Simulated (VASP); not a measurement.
A calculation with VASP 6.6.1 of GeS2 (native input, structure from a POSCAR):

Contents of INCAR:

```
SYSTEM = GeS2
PREC = Accurate
ENCUT = 520
EDIFF = 1E-6
ISMEAR = 0
SIGMA = 0.05
LREAL = .FALSE.
LASPH = .TRUE.
NELM = 100
ALGO = Fast
ISIF = 2
LWAVE = .FALSE.
LCHARG = .TRUE.
GGA = PE
LELF = .TRUE.
LVHAR = .TRUE.
```

Contents of KPOINTS:

```
Automatic mesh
0
G
  8 8 3
  0 0 0
```

Contents of POSCAR:

```
GeS2
3.4873
    1.000014208700      0.000000000000      0.000000000000
    0.000000000000      1.000014208700      0.000000000000
    0.000000000000      0.000000000000      3.263391795945
Ge S
2 4
Direct
    0.5000000000      0.5000000000      0.0000000000
    0.0000000000      0.0000000000      0.5000000000
    0.5000000000      0.0000000000      0.1234563400
    0.5000000000      0.0000000000      0.6234563400
    0.0000000000      0.5000000000      0.3765436600
    0.0000000000      0.5000000000      0.8765436600
```

Potentials or basis: VASP PAW PBE potentials, release 64 (Ge_d, S).

The run is started by

```bash
$ cat potpaw_PBE.64/Ge_d/POTCAR potpaw_PBE.64/S/POTCAR > POTCAR
$ mpirun -np 1 vasp_std > vasp.out
```

Measurements of this composition are mostly on another form, of space group No. 14.

Problem. Write the same calculation in another form: ASE script, structure by space group and Wyckoff sites.

Solution. As run:

run.py

```python
from ase.calculators.vasp import Vasp
from ase.dft.bandgap import bandgap
from ase.spacegroup import crystal

atoms = crystal(
    ['Ge', 'S'],
    basis=[[0.5, 0.5, 0.0], [0.5, 0.0, 0.12345634]],
    spacegroup=137,
    setting=1,
    cellpar=[3.48734955, 3.48734955, 11.38042621, 90.0, 90.0, 90.0],
    primitive_cell=True,
)
calc = Vasp(
    directory='calc',
    xc='pbe',
    pp='PBE',
    setups='materialsproject',
    prec='Accurate',
    encut=520,
    ediff=1e-06,
    ismear=0,
    sigma=0.05,
    lreal=False,
    lasph=True,
    nelm=60,
    algo='Normal',
    isif=2,
    lwave=False,
    lcharg=False,
    kpts=[8, 8, 3],
    gamma=True,
    nbands=35,
)
atoms.calc = calc

print('energy (eV):', atoms.get_potential_energy())
print('free energy (eV):', atoms.get_potential_energy(force_consistent=True))
print('forces (eV/A):')
print(atoms.get_forces())
print('stress (eV/A^3, Voigt):', atoms.get_stress())
print('Fermi level (eV):', calc.get_fermi_level())
gap, top, bottom = bandgap(calc)
print('band gap (eV):', gap, 'from (spin, k, band)', top, 'to', bottom)
```

Potentials or basis: VASP PAW PBE potentials, release 64 (Ge_d, S).

The run is started by

```console
$ python run.py
```

Both were run:

|  | native input, structure from a POSCAR | ASE script, structure by space group and Wyckoff sites |
| --- | --- | --- |
| Pressure | 2.3 GPa | 2.2 GPa |
| Largest force | 0.269 eV/Å | 0.271 eV/Å |
| Band gap on the k mesh | 1.17 eV, indirect (least direct gap 1.41 eV) | 1.17 eV, indirect (least direct gap 1.41 eV) |

Keys that steer only the numerical path or the files written may differ.

Caveat: an odd mesh through Γ misses points on the zone boundary, where band edges often lie; this functional lacks dispersion, which binds the layers, so the pressure and a relaxed spacing across them are unreliable.

Of two timed runs behind this (PBE single point; inputs of 6 atoms), the shorter took 2 min of wall time and the longer 2.6 min, on one MPI rank of Intel Xeon Platinum 8259CL (Skylake/Cascade Lake). The hosts were shared with other jobs.
